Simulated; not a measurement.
# LaI (P6_3/mmc): zero-pressure volume and bulk modulus with revPBE, part 2 of 2

Aim: take the cell of LaI (P6_3/mmc) to zero pressure with revPBE, then fit an equation of state.

DFT revPBE, scalar-relativistic, plane waves, PAW. The steps go on from the part before.

### Step 6. Volume × 0.98 of the new zero

input.yaml

```yaml
crystal:
  lattice:
    - [3.9826541031, 0.0, 0.0]
    - [-1.9913270515, 3.4490796278, 0.0]
    - [0.0, 0.0, 9.7760401524]
  atoms:
    - { symbol: La, position: [0.0, 0.0, 0.0] }
    - { symbol: La, position: [0.0, 0.0, 0.5] }
    - { symbol: I, position: [0.3333333333, 0.6666666667, 0.25] }
    - { symbol: I, position: [0.6666666667, 0.3333333333, 0.75] }
basis:
  ecutwfc: 420
  ecutrho_ratio: 4
kpoints:
  mp_grid: { grid: [8, 8, 4] }
hamiltonian:
  xc: revpbe
scf:
  occupations: { method: gaussian, width: 0.05 }
output:
  forces: true
  stress: true
  eigenvalues: true
relax:
  f_tol: 0.01
  max_steps: 40
  cell: { stress_tol: 0.1, fix: [volume] }
```

Started as:

```console
dft run input.yaml --threads 4 --pin off --max-ram 6144MiB --backend cpu --events-out ev --progress --plain --runs-dir out
```

The log of the run, shortened:

```text
Warning: RAYON_NUM_THREADS=4 ignored (pool sized by the plan → 4); use --threads N
[...]
Pseudopotentials: kind: paw
Pseudopotential: La, paw, valence charge 11, recommended cutoff 420 eV (normal), La.paw
Pseudopotential: I, paw, valence charge 17, recommended cutoff 420 eV (normal), I.paw
Functional definition: revPBE
[...]
Crystal: 4 atoms, lattice volume = 134.288 Å³
Basis set: ecut = 420 eV, 2649 PW (Γ), exchange–correlation on 54×54×144 points (8 copies of the dense FFT grid, shifted against one another)
Bands: 34, of which v1, the nominal top of the filled ones, is band 28 counted from 1 (27 counted from 0)
Symmetry: 24 space group operations
Space group: P63/mmc (ITA 194), of the structure as read, at distance tolerance 5.1e-5 Å
k-points: 30 of 256
[...]
SCF iter   1: F=—  HF=-27556.834896 eV  |F-HF|=—  |Δ(HF+E_count)|=         —  Δρ=2.83e-3  dr2=1.45e-2  ethr=1.77e-3  ⟨swp⟩=10.2  Hψ=5183  notcnv=0
[...]
  atom   3  I      0.00000000     0.00000000     0.00000000
  atom   4  I      0.00000000    -0.00000000     0.00000000
[...]
--- Stress (GPa, compression-positive) ---
        0.762325       0.000000       0.000000
        0.000000       0.762325       0.000000
        0.000000       0.000000       0.842921
  P = ⅓ Tr σ = 0.7892 GPa (7.892 kbar)
--- Band table (eV; the first three rows and the last of 30) ---
[...]
--- Relaxed structure (1 steps of the walk, 1 accepted, 1 SCFs on fresh bases) ---
  F+E_penalty+E_count = -27556.83266451 eV   max|allowed force component| = 2.313e-18 eV/Å   (the final SCF, on the basis selected at the relaxed cell)
  cell:  # Å, volume = 134.2885 Å³
    - [3.9826541031167846, -2.8867578586340538e-11, 0.0]
    - [-1.9913270515333923, 3.449079627799898, 0.0]
    - [0.0, 0.0, 9.7760401524]
  atoms:
    - { symbol: La, position: [0.0, 0.0, 0.0] }
    - { symbol: La, position: [0.0, 0.0, 0.5] }
    - { symbol: I, position: [0.3333333333333333, 0.6666666666666666, 0.25] }
    - { symbol: I, position: [0.6666666666666667, 0.3333333333333333, 0.7500000000000001] }
```

It took 4.4 s on 4 threads of Intel Xeon Platinum 8559C (Emerald Rapids), shared host; peak memory 0.58 GiB.

The steps of the relaxation:

```csv
step,energy from step 1 (meV/atom),largest force component (eV/Å),pressure (GPa),volume (Å³/atom)
1,0.0,0.000,0.79,33.572
2,0.0,0.000,0.79,33.572
```

Step 1 is the start. Step 2 repeats the geometry before it on a plane-wave basis chosen anew for the final cell, which leaves the energy as it was.

Read off: volume 33.572 Å³/atom, pressure 0.79 GPa, no gap.

### Step 7. Volume × 1.02 of the new zero

input.yaml: that of step 6 with these lines changed.

```diff
@@ -2,5 +2,5 @@
   lattice:
-    - [3.9826541031, 0.0, 0.0]
-    - [-1.9913270515, 3.4490796278, 0.0]
-    - [0.0, 0.0, 9.7760401524]
+    - [4.0361189272, 0.0, 0.0]
+    - [-2.0180594636, 3.4953815236, 0.0]
+    - [0.0, 0.0, 9.907277828]
   atoms:
```

Started as:

```console
dft run input.yaml --threads 4 --pin off --max-ram 6144MiB --backend cpu --events-out ev --progress --plain --runs-dir out
```

The log of the run, shortened:

```text
Warning: RAYON_NUM_THREADS=4 ignored (pool sized by the plan → 4); use --threads N
[...]
[... 4 set-up lines as earlier in the session ...]
[...]
Crystal: 4 atoms, lattice volume = 139.770 Å³
Basis set: ecut = 420 eV, 2793 PW (Γ), exchange–correlation on 54×54×144 points (8 copies of the dense FFT grid, shifted against one another)
Bands: 34, of which v1, the nominal top of the filled ones, is band 28 counted from 1 (27 counted from 0)
[... 2 set-up lines as earlier in the session ...]
k-points: 30 of 256
[...]
SCF iter   1: F=—  HF=-27556.835854 eV  |F-HF|=—  |Δ(HF+E_count)|=         —  Δρ=2.72e-3  dr2=1.37e-2  ethr=1.77e-3  ⟨swp⟩=10.0  Hψ=5116  notcnv=0
[...]
  atom   4  I     -0.00000000     0.00000000     0.00000000
[...]
--- Stress (GPa, compression-positive) ---
       -0.718511      -0.000000      -0.000000
       -0.000000      -0.718511      -0.000000
       -0.000000      -0.000000      -0.648934
  P = ⅓ Tr σ = -0.6953 GPa (-6.953 kbar)
--- Band table (eV; the first three rows and the last of 30) ---
[...]
--- Relaxed structure (2 steps of the walk, 2 accepted, 1 SCFs on fresh bases) ---
  F+E_penalty+E_count = -27556.83339458 eV   max|allowed force component| = 1.330e-17 eV/Å   (the final SCF, on the basis selected at the relaxed cell)
  cell:  # Å, volume = 139.7697 Å³
    - [4.031980489722818, 0.0, 0.0]
    - [-2.015990244861409, 3.4917975316631824, 0.0]
    - [0.0, 0.0, 9.927625987557992]
  atoms:
    - { symbol: La, position: [1.5702746966273693e-35, 2.1523155038766892e-37, 0.0] }
    - { symbol: La, position: [1.6381738054157873e-35, 1.0761577519383447e-36, 0.49999999999999994] }
    - { symbol: I, position: [0.33333333333333326, 0.6666666666666665, 0.24999999999999997] }
    - { symbol: I, position: [0.6666666666666665, 0.33333333333333326, 0.7499999999999999] }
```

It took 6.3 s on 4 threads of Intel Xeon Platinum 8559C (Emerald Rapids), shared host; peak memory 0.6 GiB.

Step by step:

```csv
step,energy from step 1 (meV/atom),largest force component (eV/Å),pressure (GPa),volume (Å³/atom)
1,0.0,0.000,-0.70,34.942
2,-0.1,0.000,-0.70,34.942
3,-0.1,0.000,-0.70,34.942
```

Step 1 is the start. Step 3 repeats the geometry before it on a plane-wave basis chosen anew for the final cell, which leaves the energy as it was. The run keeps the 24 symmetry operations that it found, so it can't reach a distortion that breaks them.

This gives: volume 34.942 Å³/atom, pressure -0.70 GPa, no gap.

### Step 8. Volume × 0.96 of the new zero

input.yaml: that of step 7 with these lines changed.

```diff
@@ -2,5 +2,5 @@
   lattice:
-    - [4.0361189272, 0.0, 0.0]
-    - [-2.0180594636, 3.4953815236, 0.0]
-    - [0.0, 0.0, 9.907277828]
+    - [3.9553747942, 0.0, 0.0]
+    - [-1.9776873971, 3.4254550533, 0.0]
+    - [0.0, 0.0, 9.7090788717]
   atoms:
```

Started as:

```console
dft run input.yaml --threads 4 --pin off --max-ram 6144MiB --backend cpu --events-out ev --progress --plain --runs-dir out
```

The log of the run, shortened:

```text
Warning: RAYON_NUM_THREADS=4 ignored (pool sized by the plan → 4); use --threads N
[...]
[... 4 set-up lines as earlier in the session ...]
[...]
Crystal: 4 atoms, lattice volume = 131.548 Å³
Basis set: ecut = 420 eV, 2577 PW (Γ), exchange–correlation on 54×54×144 points (8 copies of the dense FFT grid, shifted against one another)
Bands: 34, of which v1, the nominal top of the filled ones, is band 28 counted from 1 (27 counted from 0)
[... 2 set-up lines as earlier in the session ...]
k-points: 30 of 256
[...]
SCF iter   1: F=—  HF=-27556.813617 eV  |F-HF|=—  |Δ(HF+E_count)|=         —  Δρ=2.91e-3  dr2=1.49e-2  ethr=1.77e-3  ⟨swp⟩=9.6  Hψ=5222  notcnv=0
[...]
  atom   2  La    -0.00000000     0.00000000    -0.00000000
  atom   3  I     -0.00000000    -0.00000000     0.00000000
  atom   4  I     -0.00000000     0.00000000     0.00000000
[...]
--- Stress (GPa, compression-positive) ---
        1.660684       0.000000       0.000000
        0.000000       1.660684       0.000000
        0.000000       0.000000       1.718041
  P = ⅓ Tr σ = 1.6798 GPa (16.798 kbar)
--- Band table (eV; the first three rows and the last of 30) ---
[...]
--- Relaxed structure (1 steps of the walk, 1 accepted, 1 SCFs on fresh bases) ---
  F+E_penalty+E_count = -27556.81170101 eV   max|allowed force component| = 9.252e-18 eV/Å   (the final SCF, on the basis selected at the relaxed cell)
  cell:  # Å, volume = 131.5479 Å³
    - [3.955374794219719, 0.0, 0.0]
    - [-1.9776873971098594, 3.425455053282923, 0.0]
    - [0.0, 0.0, 9.7090788717]
  atoms:
    - { symbol: La, position: [0.0, 0.0, 0.0] }
    - { symbol: La, position: [0.0, 0.0, 0.5] }
    - { symbol: I, position: [0.3333333333333333, 0.6666666666666666, 0.25] }
    - { symbol: I, position: [0.6666666666666666, 0.3333333333333333, 0.75] }
```

Wall time 4 s (4 threads of Intel Xeon Platinum 8559C (Emerald Rapids), shared host); peak memory 0.58 GiB.

Step by step:

```csv
step,energy from step 1 (meV/atom),largest force component (eV/Å),pressure (GPa),volume (Å³/atom)
1,0.0,0.000,1.68,32.887
2,0.0,0.000,1.68,32.887
```

Step 1 is the start. Step 2 repeats the geometry before it on a plane-wave basis chosen anew for the final cell, which leaves the energy as it was.

Result: volume 32.887 Å³/atom, pressure 1.68 GPa, a metal on this mesh.

### Step 9. Volume × 1.04 of the new zero

input.yaml: that of step 8 with these lines changed.

```diff
@@ -2,5 +2,5 @@
   lattice:
-    - [3.9553747942, 0.0, 0.0]
-    - [-1.9776873971, 3.4254550533, 0.0]
-    - [0.0, 0.0, 9.7090788717]
+    - [4.0581629149, 0.0, 0.0]
+    - [-2.0290814574, 3.514472177, 0.0]
+    - [0.0, 0.0, 9.9920928978]
   atoms:
```

Started as:

```console
dft run input.yaml --threads 4 --pin off --max-ram 6144MiB --backend cpu --events-out ev --progress --plain --runs-dir out
```

The log of the run, shortened:

```text
Warning: RAYON_NUM_THREADS=4 ignored (pool sized by the plan → 4); use --threads N
[...]
[... 4 set-up lines as earlier in the session ...]
[...]
Crystal: 4 atoms, lattice volume = 142.510 Å³
Basis set: ecut = 420 eV, 2793 PW (Γ), exchange–correlation on 60×60×144 points (8 copies of the dense FFT grid, shifted against one another)
Bands: 34, of which v1, the nominal top of the filled ones, is band 28 counted from 1 (27 counted from 0)
[... 2 set-up lines as earlier in the session ...]
k-points: 30 of 256
[...]
SCF iter   1: F=—  HF=-27556.817980 eV  |F-HF|=—  |Δ(HF+E_count)|=         —  Δρ=2.68e-3  dr2=1.33e-2  ethr=1.77e-3  ⟨swp⟩=9.6  Hψ=5035  notcnv=0
[...]
  atom   3  I      0.00000000     0.00000000     0.00000000
  atom   4  I     -0.00000000    -0.00000000    -0.00000000
[...]
--- Stress (GPa, compression-positive) ---
       -1.352134      -0.000000      -0.000000
       -0.000000      -1.352134      -0.000000
       -0.000000      -0.000000      -1.248590
  P = ⅓ Tr σ = -1.3176 GPa (-13.176 kbar)
--- Band table (eV; the first three rows and the last of 30) ---
[...]
--- Relaxed structure (1 steps of the walk, 1 accepted, 1 SCFs on fresh bases) ---
  F+E_penalty+E_count = -27556.81607534 eV   max|allowed force component| = 1.330e-17 eV/Å   (the final SCF, on the basis selected at the relaxed cell)
  cell:  # Å, volume = 142.5102 Å³
    - [4.0581629149004, -2.886748030360242e-11, 0.0]
    - [-2.0290814574252, 3.514472177014087, 0.0]
    - [0.0, 0.0, 9.9920928978]
  atoms:
    - { symbol: La, position: [0.0, 0.0, 0.0] }
    - { symbol: La, position: [0.0, 0.0, 0.5000000000000001] }
    - { symbol: I, position: [0.3333333333333333, 0.6666666666666666, 0.25000000000000006] }
    - { symbol: I, position: [0.6666666666666666, 0.3333333333333333, 0.7500000000000002] }
```

It took 4 s on 4 threads of Intel Xeon Platinum 8559C (Emerald Rapids), shared host; peak memory 0.6 GiB.

Step by step:

```csv
step,energy from step 1 (meV/atom),largest force component (eV/Å),pressure (GPa),volume (Å³/atom)
1,0.0,0.000,-1.32,35.628
2,0.0,0.000,-1.32,35.628
```

Step 1 is the start. Step 2 repeats the geometry before it on a plane-wave basis chosen anew for the final cell, which leaves the energy as it was.

Result: volume 35.628 Å³/atom, pressure -1.32 GPa, a metal on this mesh.

### Step 10. Energy and pressure against volume

Energies have the smearing extrapolated to zero and count from the lowest point.

```csv
volume (Å³/atom),energy (meV/atom),pressure (GPa)
32.887,6.92,1.68
33.572,1.68,0.79
34.257,0.00,0.00
34.942,1.41,-0.70
35.628,5.69,-1.32
```

volume (Å³/atom), energy (meV/atom) and a bar:
```
    32.89        6.9 ##############################
    33.57        1.7 #######
    34.26        0.0 
    34.94        1.4 ######
    35.63        5.7 #########################
```

### Step 11. Results

What follows sums up all 2 parts.

```
       quantity           value
             V0  34.274 Å³/atom
             B0          37 GPa
gap on the mesh    none (metal)
    time in all            37 s
```

What this shows: revPBE puts the minimum at 34.27 Å³/atom, +5.6 % from the cell given, which stood at 1.1 GPa under PBE, with a bulk modulus of 37 GPa. The PAW datasets were made for PBE.
